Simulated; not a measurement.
H2S on a (111) slab of TaC (Fm-3m (No. 225)), 6 planes, outer planes Ta (top) and C (bottom), 1 a cell of 34.7 Å², relaxed and still whole (its atoms last):

```xyz
27
Lattice="6.3290 0.0000 0.0000 -3.1645 5.4810 0.0000 0.0000 0.0000 24.4595" Properties=species:S:1:pos:R:3 pbc="T T T"
C     0.0000    1.8270    8.0000
C    -1.5822    4.5675    8.0000
C     3.1645    1.8270    8.0000
C     1.5822    4.5675    8.0000
Ta    1.5822    0.9135    9.2919
Ta    0.0000    3.6540    9.2919
Ta    4.7467    0.9135    9.2919
Ta    3.1645    3.6540    9.2919
C     1.5822    2.7405   10.5838
C     3.1645    0.0000   10.5838
C    -1.5822    2.7405   10.5838
C     0.0000    0.0000   10.5838
Ta    3.1633    1.8267   11.9051
Ta    1.5814    4.5682   11.9053
Ta    0.0030    1.8253   11.8958
Ta   -1.5826    4.5688   11.9052
C     3.1637    3.6545   13.2122
C     4.7467    0.9108   13.2123
C     0.0022    3.6555   13.2126
C     1.5851    0.9121   13.2185
Ta   -1.5747    2.7363   14.3585
Ta   -0.0005    0.0098   14.3607
Ta    1.5735    2.7361   14.3607
Ta    3.1655   -0.0005   14.4184
S     3.4086   -0.1435   16.9740
H     2.2418   -0.5864   17.5376
H     3.2326    1.0932   17.5340
```

The calculation used DFT PBE, scalar-relativistic, plane waves, PAW. Settings: cutoff 420 eV, Γ-centred mesh 4×4×1 on the computed 27-atom cell, Gaussian smearing of 0.10 eV; no spin polarisation. A dipole correction removes the field between periodic images along c.

It binds with 0.85 eV a molecule against the clean slab and the free molecule (no zero-point or thermal terms); its shortest contact is S–Ta 2.57 Å. Take first-order desorption with no barrier to adsorption, no reaction on the face and an assumed prefactor of 10^13 s⁻¹.

(1) How long does a molecule stay at 400 K?

(2) Where does its peak lie in a desorption experiment heated at 1 K/s?

(3) Another start (upright) ends as H + H + S with E_ads = -4.77 eV (negative is bound). What does this add?

This functional has no dispersion correction, so weak binding is underestimated.

Results:

(1) τ = ν⁻¹·exp(E/k_BT) with k_BT = 0.0345 eV: E/k_BT = 24.7, so τ ≈ 5×10^-3 s. At about one hit a site a second (10⁻⁶ mbar) the coverage is near τ × 1 s⁻¹, so a layer needs roughly 2×10^-4 mbar.

(2) The peak obeys E/(k_B·T_p²) = (ν/β)·exp(−E/k_BT_p). Solving gives T_p ≈ 306 K (E/k_BT_p = 32.2). An error of 0.1 eV in E moves it by about 36 K, and larger molecules have larger prefactors, which lowers it.

(3) The reacted state lies 3.92 eV below the whole molecule, and a relaxation reached it with no barrier from that start. The whole molecule may then be a precursor, and τ and T_p above hold only if it doesn't react first.

Wall time of the runs, where recorded: PBE cell relaxation (2 atoms), 11 s on one thread; PBE single point (3 runs, 3 to 27 atoms), 2.8 to 42 s each on 4 threads; PBE relaxation (4 runs, 3 to 27 atoms), 30 s to 38 min each on 1 to 4 threads. They ran on Arm Neoverse V1 or Intel Xeon Platinum 8488C (Sapphire Rapids), where recorded. Launch command of the longest: `dft run input.yaml --threads 4 --pin off --max-ram 10240MiB --backend cpu --events-out ev --progress --plain --runs-dir out`. The times give a sense of scale, and aren't a controlled comparison. Some hosts were shared, and the program was a development build.
